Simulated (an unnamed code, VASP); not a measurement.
**BaNiS2: VASP beside the unnamed code**

Wanted: the spread between two codes on one cell, functional and k mesh. The structure shown comes from an earlier run, which isn't shown and may have moved the atoms alone.

Main program and level: unnamed code; plane waves, with VASP 6.6.1 beside it; LDA.

## 1. The starting structure

It takes space group P4/nmm (No. 129, tetragonal). The conventional cell has a = 4.295 Å, b = 4.295 Å, c = 8.657 Å, α = 90.00°, β = 90.00°, γ = 90.00°. Nearest to Ba lie 9 S at 3.06 to 3.37 Å and 1 Ni at 3.35 Å. Nearest to Ni lie 5 S at 2.24 to 2.28 Å. Nearest to S lie 4 Ni at 2.28 Å and 4 Ba at 3.37 Å. S has 1 Ni at 2.24 Å and 5 Ba at 3.06 to 3.07 Å nearest. Farther neighbours and most contacts between anions are not listed.

Structure file:

```cif
data_structure
_symmetry_space_group_name_H-M 'P4/nmm:1'
_symmetry_Int_Tables_number 129
_cell_length_a 4.2950
_cell_length_b 4.2950
_cell_length_c 8.6574
_cell_angle_alpha 90.000
_cell_angle_beta 90.000
_cell_angle_gamma 90.000
_cell_volume 159.71
loop_
_atom_site_label
_atom_site_type_symbol
_atom_site_symmetry_multiplicity
_atom_site_Wyckoff_symbol
_atom_site_fract_x
_atom_site_fract_y
_atom_site_fract_z
_atom_site_occupancy
Ba1 Ba 2 c 0.50000 0.00000 0.79951 1
Ni1 Ni 2 c 0.50000 0.00000 0.41214 1
S1 S 2 b 0.00000 0.00000 0.50000 1
S2 S 2 c 0.50000 0.00000 0.15379 1
```

## 2. The unnamed code: elastic constants, LDA

The unnamed code runs on its default PAW (the set named soft_2) files.

Elastic constants are differences of stresses under small strains, so they test the stress and the mesh.

File input.yaml:

```yaml
crystal:
  lattice:
    - [4.2950214525, 0.0, 0.0]
    - [0.0, 4.2950214525, 0.0]
    - [0.0, 0.0, 8.6574206016]
  atoms:
    - { symbol: Ba, position: [0.5, 0.0, 0.7995906632] }
    - { symbol: Ba, position: [0.0, 0.5, 0.2004093368] }
    - { symbol: Ni, position: [0.5, 0.0, 0.4121654569] }
    - { symbol: Ni, position: [0.0, 0.5, 0.5878345431] }
    - { symbol: S, position: [0.0, 0.0, 0.5] }
    - { symbol: S, position: [0.5, 0.5, 0.5] }
    - { symbol: S, position: [0.5, 0.0, 0.1538397541] }
    - { symbol: S, position: [0.0, 0.5, 0.8461602459] }
kpoints:
  mp_grid: { grid: [6, 6, 4] }
hamiltonian:
  xc: lda
scf:
  occupations: { method: gaussian, width: 0.05 }
output:
  forces: true
  stress: true
  eigenvalues: true
elastic:
  mode: relaxed_ion
  stencil: two_point
  amplitude: 0.002
```

On the command line:

```
$ dft run input.yaml --threads 4 --pin off --max-ram 16384MiB --backend cpu --events-out ev --progress --plain --runs-dir out
```

Numbers of over 12 decimals in the logs are rounded to 6 here.

Output:

```text
Engine: dft, aarch64-unknown-linux-gnu
Pseudopotentials: kind: paw
Pseudopotential: Ba, paw, valence charge 10, recommended cutoff 420 eV (normal), Ba.paw
Pseudopotential: Ni, paw, valence charge 18, recommended cutoff 420 eV (normal), Ni.paw
Pseudopotential: S, paw, valence charge 6, recommended cutoff 420 eV (normal), S.paw
Functional definition: SPW92
  exchange = slater_x
  correlation = pw_c
Crystal: 8 atoms, lattice volume = 159.705 Å³
Basis set: ecut = 420 eV, 3101 PW (Γ)
Bands: 48, of which v1, the nominal top of the filled ones, is band 40 counted from 1 (39 counted from 0)
Symmetry: 16 space group operations
Space group: P4/nmm (ITA 129), of the structure as read, at distance tolerance 5.4e-5 Å
k-points: 30 of 144
Non-local potential: Ba, projectors of the file, l = 0: 3, l = 1: 2, l = 2: 2, l = 3: 2
Non-local potential: Ni, projectors of the file, l = 0: 3, l = 1: 2, l = 2: 3, l = 3: 1
Non-local potential: S, projectors of the file, l = 0: 2, l = 1: 2, l = 2: 2
PAW form: soft (Blöchl's): semilocal exchange-correlation on the pseudo side does not see the compensation charge
PAW frozen core: Ba, regenerated for the run's functional, and the local potential with it (the file was generated under x = pbe(κ = 0.804, μ = 0.219515), c = pbe(β = 0.066725))
PAW frozen core: Ni, regenerated for the run's functional, and the local potential with it (the file was generated under x = pbe(κ = 0.804, μ = 0.219515), c = pbe(β = 0.066725))
PAW frozen core: S, regenerated for the run's functional, and the local potential with it (the file was generated under x = pbe(κ = 0.804, μ = 0.219515), c = pbe(β = 0.066725))
PAW one-centre angular grid: Ba, 194 points (default); XC on 64 Gauss nodes
PAW one-centre angular grid: Ni, 590 points (default); XC on 64 Gauss nodes
PAW one-centre angular grid: S, 110 points (default); XC on 64 Gauss nodes
Initial density: superposition of atomic densities (neutral atoms: chi_scale 0, normalization atom), corrected by the library's trained network
Initial wavefunctions: pseudopotential atomic-orbital guess
Functional: x = slater, c = lda
SCF iter   1: F=—  HF=-26594.719771 eV  |F-HF|=—  |Δ(HF+E_count)|=         —  Δρ=9.88e-3  dr2=6.60e-2  ethr=1.77e-3  ⟨swp⟩=8.9  Hψ=6475  notcnv=0  defer=6
preconditioner: auto → Kerker (q_TF=auto, 2.431 Å⁻¹)  [metal: Δε(μ)=0.006 eV  Ē_g=9.141 eV  σ=0.050 eV  W_gap=0.07  n_scr=38 (ndim 8)  ℏωp=22.8 eV  f_vac=0.008  D(μ)=5.48/eV (n_scr^D=38)]
SCF iter   2: F=—  HF=-26594.697463 eV  |F-HF|=—  |Δ(HF+E_count)|=   2.23e-2  Δρ=3.97e-3  dr2=2.20e-2  ethr=8.25e-5  ⟨swp⟩=2.0  Hψ=3035  notcnv=0  defer=80
SCF iter   3: F=—  HF=-26594.692483 eV  |F-HF|=—  |Δ(HF+E_count)|=   4.98e-3  Δρ=1.18e-3  dr2=2.65e-3  ethr=2.75e-5  ⟨swp⟩=2.3  Hψ=2261  notcnv=0  defer=80
SCF iter   4: F=—  HF=-26594.691978 eV  |F-HF|=—  |Δ(HF+E_count)|=   5.05e-4  Δρ=3.49e-4  dr2=1.99e-4  ethr=3.31e-6  ⟨swp⟩=2.5  Hψ=2290  notcnv=0  defer=80
SCF iter   5: F=—  HF=-26594.691964 eV  |F-HF|=—  |Δ(HF+E_count)|=   1.44e-5  Δρ=1.22e-4  dr2=2.24e-5  ethr=2.49e-7  ⟨swp⟩=2.1  Hψ=2235  notcnv=0  defer=80
SCF iter   6: F=—  HF=-26594.691962 eV  |F-HF|=—  |Δ(HF+E_count)|=   2.42e-6  Δρ=3.22e-5  dr2=3.38e-6  ethr=2.80e-8  ⟨swp⟩=2.1  Hψ=2368  notcnv=0  defer=80
SCF iter   7: F=—  HF=-26594.691961 eV  |F-HF|=—  |Δ(HF+E_count)|=   8.52e-7  Δρ=1.66e-5  dr2=8.21e-7  ethr=4.22e-9  ⟨swp⟩=2.3  Hψ=2505  notcnv=0  defer=80
SCF iter   8: F=—  HF=-26594.691961 eV  |F-HF|=—  |Δ(HF+E_count)|=   5.94e-8  Δρ=5.39e-6  dr2=1.76e-7  ethr=1.03e-9  ⟨swp⟩=2.2  Hψ=2005  notcnv=0  defer=80
SCF iter   9: F=—  HF=-26594.691961 eV  |F-HF|=—  |Δ(HF+E_count)|=   3.10e-8  Δρ=1.93e-6  dr2=2.20e-8  ethr=2.19e-10  ⟨swp⟩=2.1  Hψ=2284  notcnv=0  defer=80
SCF iter  10: F=—  HF=-26594.691961 eV  |F-HF|=—  |Δ(HF+E_count)|=   2.94e-9  Δρ=1.34e-6  dr2=6.13e-9  ethr=2.75e-11  ⟨swp⟩=2.0  Hψ=1943  notcnv=0  defer=80
[...]
SCF 1 converged in 15 iterations: F = -26594.691961 eV  dr2 = 6.44e-14
[...]
SCF iter   1: F=—  HF=-26594.691832 eV  |F-HF|=—  |Δ(HF+E_count)|=         —  Δρ=3.22e-9  dr2=4.60e-14  ethr=1.00e-12  ⟨swp⟩=2.7  Hψ=7810  notcnv=0
iter 2 did not close the SCF: its close was put off for the readings that it lacked (scf_convergence_deferred on its scf_iter line)
SCF iter   2: F=-26594.691832 eV  HF=-26594.691832 eV  |F-HF|=7.28e-12  |Δ(HF+E_count)|=    0.00e0  Δρ=1.58e-9  dr2=3.11e-14  ethr=1.25e-16 (applied; sched 1.00e-12)  ⟨swp⟩=3.8  Hψ=4201  notcnv=0
iter 3 did not close the SCF: its close was put off for the readings that it lacked (scf_convergence_deferred on its scf_iter line)
SCF iter   3: F=-26594.691832 eV  HF=-26594.691832 eV  |F-HF|=7.28e-12  |Δ(HF+E_count)|=    0.00e0  Δρ=6.74e-10  dr2=8.26e-15  ethr=1.25e-16 (applied; sched 1.00e-12)  ⟨swp⟩=1.1  Hψ=1874  notcnv=0
iter 4 did not close the SCF: its close was put off for the readings that it lacked (scf_convergence_deferred on its scf_iter line)
SCF iter   4: F=-26594.691832 eV  HF=-26594.691832 eV  |F-HF|=0.00e0  |Δ(HF+E_count)|=    0.00e0  Δρ=5.31e-10  dr2=6.06e-16  ethr=1.25e-16 (applied; sched 1.00e-12)  ⟨swp⟩=1.6  Hψ=1900  notcnv=0
iter 5 did not close the SCF: its close was put off for the readings that it lacked (scf_convergence_deferred on its scf_iter line)
SCF iter   5: F=-26594.691832 eV  HF=-26594.691832 eV  |F-HF|=0.00e0  |Δ(HF+E_count)|=  7.28e-12  Δρ=3.31e-10  dr2=1.15e-16  ethr=1.25e-16 (applied; sched 1.00e-12)  ⟨swp⟩=1.7  Hψ=1912  notcnv=0
SCF iter   6: F=-26594.691832 eV  HF=-26594.691832 eV  |F-HF|=7.28e-12  |Δ(HF+E_count)|=  7.28e-12  Δρ=8.80e-11  dr2=8.49e-18  ethr=1.00e-12  ⟨swp⟩=3.0  Hψ=5232  notcnv=0
SCF 44 converged in 6 iterations: F = -26594.691832 eV  dr2 = 8.49e-18
SCF converged after 14 iterations
Free energy (F): -26594.691964 eV
Harris-Foulkes:  -26594.691964 eV  (|F-HF|=7.28e-12)
Internal energy: -26594.685668 eV  (E = F + TS)
E sigma→0 (E₀):  -26594.688816 eV
Entropy (-TS):   -0.006296 eV (-0.787 meV/atom)
Fermi energy:    10.120258 eV
--- Per-component energies (eV) ---
  E_band       = -824.790984
  E_kinetic    = 1345.872429
  E_local      = -13685.917316  (includes V_loc(G=0)·N_el)
  E_nonlocal   = 1520.903026
  E_hartree    = 6001.405208
  E_xc         = -895.159745
  E_vxc        = -851.047025  (∫ρ·V_xc dr)
  E_paw        = -15520.939685  (= ΣΔE_a)
  E_vpaw       = -1157.413372  (= ΣTr[D̂ρ^β])
  E_aug_tail   = 0.000858  (compensation charges beyond the density's cutoff)
  E_ewald      = -5362.896505
  E_core_change = 2.046062  (= ΣΔE_core)
  E_smearing   = -0.006296  (= −TS)
  E_closure    = -0.000000  (closes the sum)
  Σ components = -26594.691964   (vs F -26594.691964, Δ=0.00e0)
--- Forces (eV/Å), atoms counted from 1 ---
  atom   1  Ba    -0.00000000     0.00000000    -0.00000062
  atom   2  Ba     0.00000000     0.00000000     0.00000062
  atom   3  Ni     0.00000000     0.00000000    -0.00001813
  atom   4  Ni    -0.00000000     0.00000000     0.00001813
  atom   5  S      0.00000000     0.00000000     0.00000000
  atom   6  S     -0.00000000     0.00000000    -0.00000000
  atom   7  S      0.00000000     0.00000000     0.00001324
  atom   8  S     -0.00000000     0.00000000    -0.00001324
  max |Σ_I F_I| component: 1.69e-21 eV/Å
--- Stress (GPa, compression-positive) ---
       -0.014521       0.000000       0.000000
        0.000000      -0.014521      -0.000000
        0.000000      -0.000000      -0.010057
  P = ⅓ Tr σ = -0.0130 GPa (-0.130 kbar)
--- Band table (eV; the first three rows and the last of 30) ---
  k-point 0: bands = [... 36 lower, 9.3809, 9.3809, 9.8246, 10.3244, 10.3244, 10.8856, 11.4047, 11.4285, ... 4 higher]
  k-point 1: bands = [... 36 lower, 9.5611, 9.5611, 9.8048, 10.2428, 10.2428, 10.5968, 11.5729, 11.6093, ... 4 higher]
  k-point 2: bands = [... 36 lower, 9.7865, 9.7953, 9.7953, 10.0888, 10.0888, 10.2615, 11.7956, 12.1092, ... 4 higher]
  k-point 29: bands = [... 36 lower, 9.2374, 9.2374, 9.4571, 9.4571, 12.0514, 12.0514, 13.9864, 13.9864, ... 4 higher]
--- Elastic constants: 4 strain directions × 2 members + reference (group order 16) ---
  dense FFT box of the reference and of every strained cell: 30×30×60
  strains applied: 11, 33, 23, 12; error gains: componentwise 1.00 (the most a stress slope's error grows in a printed constant), spectral 1.41 (1 for all six strains in a standard setting)
  reference relaxed by the batch: 5 steps; max|allowed force component| 3.52e-3 eV/Å at the deck's positions, 1.81e-5 at the last accepted step, 1.81e-5 by the solve of record
  largest displacement 6.7e-4 Å; the constants are those of the deck's cell at these positions:
  atoms:
    - { symbol: Ba, position: [0.500000, 0, 0.799514] }
    - { symbol: Ba, position: [0, 0.500000, 0.200486] }
    - { symbol: Ni, position: [0.500000, 0, 0.412136] }
    - { symbol: Ni, position: [0, 0.500000, 0.587864] }
    - { symbol: S, position: [0, 0, 0.5] }
    - { symbol: S, position: [0.500000, 0.500000, 0.5] }
    - { symbol: S, position: [0.500000, 0, 0.153793] }
    - { symbol: S, position: [0, 0.500000, 0.846207] }
  C = ∂σ_k/∂η_j (tension-positive GPa; Voigt order 11 22 33 23 13 12):
        59.925    162.183     27.620      0.000      0.000     -0.000
       162.183     59.925     27.620     -0.000      0.000     -0.000
        27.569     27.569    142.993     -0.000      0.000     -0.000
        -0.000      0.000     -0.000     22.849      0.000      0.000
         0.000     -0.000     -0.000     -0.000     22.849      0.000
        -0.000      0.000     -0.000      0.000      0.000     65.830
  reference stress σ⁰ (GPa):      0.015      0.015      0.010      0.000     -0.000     -0.000
  C* (energy form; C + prestress term) asymmetry max|C*_kj − C*_jk| = 5.550e-2 GPa — a small one proves nothing (zero by symmetry where the batch's group is 432, −43m or m−3m); a large one is finite-difference/SCF noise where every solve meets its electron count
  moduli (Voigt/Reuss/Hill, GPa): K = 77.51/76.03/76.77   G = 25.34/50.74/38.04   E = 97.94   ν = 0.287
  mechanically stable: NO (min eigenvalue of sym C = -102.26 GPa)
  strain η (Voigt 11):  stress-route row diagonal C_11 = 59.92 GPa, energy-path curvature d²(F+E_count+ΔE)/dδ²/Ω₀ = 58.24 GPa
         δ    σ_11 (GPa)             F (eV)   n_scf  n_hpsi   n_pw
    -2.000e-3      -0.1092      -26594.6918753       6   32132   3140   relax 6 steps, max|allowed force component| 2.69e-5 eV/Å
     2.000e-3       0.1305      -26594.6918191       6   32352   3164   relax 5 steps, max|allowed force component| 1.33e-5 eV/Å
  strain η (Voigt 33):  stress-route row diagonal C_33 = 142.99 GPa, energy-path curvature d²(F+E_count+ΔE)/dδ²/Ω₀ = 142.96 GPa
         δ    σ_33 (GPa)             F (eV)   n_scf  n_hpsi   n_pw
    -2.000e-3      -0.2796      -26594.6916921       6   19482   3164   relax 4 steps, max|allowed force component| 1.39e-5 eV/Å
     2.000e-3       0.2924      -26594.6916527       6   19490   3164   relax 4 steps, max|allowed force component| 6.44e-7 eV/Å
  strain η (Voigt 23):  stress-route row diagonal C_44 = 22.85 GPa, energy-path curvature d²(F+E_count+ΔE)/dδ²/Ω₀ = 22.81 GPa
         δ    σ_23 (GPa)             F (eV)   n_scf  n_hpsi   n_pw
    -2.000e-3      -0.0457      -26594.6919169       6   36567   3164   relax 5 steps, max|allowed force component| 8.05e-6 eV/Å
     2.000e-3       0.0457      -26594.6919169       6   36529   3164   relax 4 steps, max|allowed force component| 4.61e-5 eV/Å
  strain η (Voigt 12):  stress-route row diagonal C_66 = 65.83 GPa, energy-path curvature d²(F+E_count+ΔE)/dδ²/Ω₀ = 65.78 GPa
         δ    σ_12 (GPa)             F (eV)   n_scf  n_hpsi   n_pw
    -2.000e-3      -0.1317      -26594.6918320       6   24096   3156   relax 1 steps, max|allowed force component| 1.99e-5 eV/Å
     2.000e-3       0.1317      -26594.6918320       6   24081   3156   relax 1 steps, max|allowed force component| 1.99e-5 eV/Å
```

The job ended after 4.4 min (4 threads of Arm Neoverse V1, shared host; peak memory 0.8 GiB).

[end of part 1 of 2]

[Lines on the potential files, build, host, timing and source positions are cut from VASP's logs without a mark.]

[Logs are printed without paths, hosts, clocks, repeated set-up lines and the standing remarks that a program may print on its own settings, such as how far it seeks lower states.]

[Hosts, paths, dates, database ids (printed as entryN), source tags and the programs' standing remarks are cut or masked in the printed files.]

[VASP runs that did not converge can be left out without a line of their own.]
